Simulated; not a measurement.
**Cu$_{3}$Pd: relaxation of cell and atoms**

Level of theory: DFT, PBE, PAW with the program's default frozen-core files, scalar-relativistic.

Command: `dft run input.yaml --threads 1 --pin off --max-ram 3072MiB --backend cpu --events-out ev --progress --plain --runs-dir out` The run took 23 s on 1 thread of Arm Neoverse V1 (shared host), peak memory 0.41 GiB.

```yaml
crystal:
  lattice:
    - [3.6527247242, 0.0, 0.0]
    - [0.0, 3.6527247242, 0.0]
    - [0.0, 0.0, 3.6527247242]
  atoms:
    - { symbol: Cu, position: [0.0, 0.5, 0.5] }
    - { symbol: Cu, position: [0.5, 0.0, 0.5] }
    - { symbol: Cu, position: [0.5, 0.5, 0.0] }
    - { symbol: Pd, position: [0.0, 0.0, 0.0] }
kpoints:
  mp_grid: { grid: [9, 9, 9] }
scf:
  occupations: { method: fermi_dirac, width: 0.05 }
hamiltonian:
  xc: pbe
  pseudopotentials: { kind: paw }
output:
  forces: true
  stress: true
  efg: { contact_densities: true }
relax:
  f_tol: 0.005
  max_steps: 80
  cell: {}
```

Spin polarisation is left out, and whether a magnetic state lies lower isn't shown here.

The geometry is COD entry 5910109, unchecked; take it as a test cell. It is an old determination, and later ones may differ. The listed cell was then made from it by scaling, straining or moving an atom.

The cutoff is 420 eV; energies and pressures of the walk include the program's estimate of the Pulay term.

Each frame lists the cell vectors (Å), then Cartesian positions (Å); symmetry keeps all forces zero. Free energies count from the first step, -26848.6927 eV.

The walk took 5 evaluations in all; steps that aren't listed are left out.

Step 1: E = 0.0 meV, P = 9.46 GPa

```
cell 3.6527 0.0000 0.0000 0.0000 3.6527 0.0000 0.0000 0.0000 3.6527
Cu    0.0000    1.8264    1.8264
Cu    1.8264    0.0000    1.8264
Cu    1.8264    1.8264    0.0000
Pd    0.0000    0.0000    0.0000
```

Step 2:

```
cell 3.6993 0.0000 0.0000 0.0000 3.6993 0.0000 0.0000 0.0000 3.6993
Cu    0.0000    1.8496    1.8496
Cu    1.8496    0.0000    1.8496
Cu    1.8496    1.8496    0.0000
Pd    0.0000    0.0000    0.0000
```

Q: Give the energy, pressure of step 2.

A: E = -69.0 meV, P = 2.75 GPa
```
Cu    0.0000    1.8496    1.8496
Cu    1.8496    0.0000    1.8496
Cu    1.8496    1.8496    0.0000
Pd    0.0000    0.0000    0.0000
```

Q: How does the relaxation end?

A: It converges, with a = 3.721 Å, b = 3.721 Å, c = 3.721 Å, α = 90.00°, β = 90.00°, γ = 90.00° (conventional cell, space group Pm-3m). The last solve (on a basis chosen afresh for the final cell, so its energy is not quite comparable) gives E = -77.6 meV, P = -0.05 GPa:
```
cell 3.7214 0.0000 0.0000 0.0000 3.7214 0.0000 0.0000 0.0000 3.7214
Cu    0.0000    1.8607    1.8607
Cu    1.8607    0.0000    1.8607
Cu    1.8607    1.8607    0.0000
Pd    0.0000    0.0000    0.0000
```
